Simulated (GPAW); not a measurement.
The system is Mo.

```
Mo
1.0
     0.15753    2.01904    1.91183
     2.12473   -0.02640    2.09576
     2.02995    2.10820    0.06838
Mo
1
Direct
  0.00000 0.00000 0.00000
```

This isn't the form of Mo at room conditions, which is bcc.

The cell isn't the ideal one: cell sheared at random, sigma 0.06, atoms nudged by 0.01 Å.

```yaml
Program: GPAW 26.7.0
Task: relaxation of cell and atoms
Functional: PBEsol
Potentials_or_basis: PAW data sets generated in the run's folder for this functional
Cutoff: 600 eV
Basis: pw
k_mesh: 7 × 7 × 7
Occupations: fermi-dirac, width 0.05 eV
Spin: no spin polarisation
```

At the start: pressure -8.9 GPa; volume 16.27 Å³/atom.

Task: How do energy, volume and symmetry change on relaxing?

Result: Over 11 steps the energy falls by 376.9 meV/atom and the volume is 15.32 Å³/atom (-5.8 %); space group Im-3m (No. 229, to 0.05 Å).

The path:
```
step  energy change (eV)  largest force (eV/Å)  pressure (GPa)  volume (Å³)
   1              0.0000                0.0000           -8.91        16.27
   2             -0.0251                0.0000           -0.03        15.65
   3             -0.0374                0.0000            2.02        15.49
   4              0.1288                0.0000           36.36        14.02
   5             -0.0712                0.0000            3.12        15.36
   6             -0.1038                0.0000            4.06        15.30
   7             -0.2595                0.0000            0.80        15.39
   8             -0.1345                0.0000            3.28        15.35
   9             -0.3665                0.0000           -1.39        15.43
  10             -0.3740                0.0000           -0.40        15.37
  11             -0.3769                0.0000            0.37        15.32
```

Final structure:
```
Mo
1.0
     0.03346    2.20534    1.57132
     2.23740   -0.00235    1.52827
     2.21597    2.21610   -0.03377
Mo
1
Direct
  0.00000 0.00000 0.00000
```

Caveat: the k mesh is coarse (spacing up to 0.42 Å⁻¹), so the values aren't converged; the real-space grid changes only in steps as the cell moves.

Cost: the PBEsol cell relaxation behind this needed 4.2 min of wall time on one thread of Arm Neoverse V2. The host was shared with other jobs, which can slow a run.
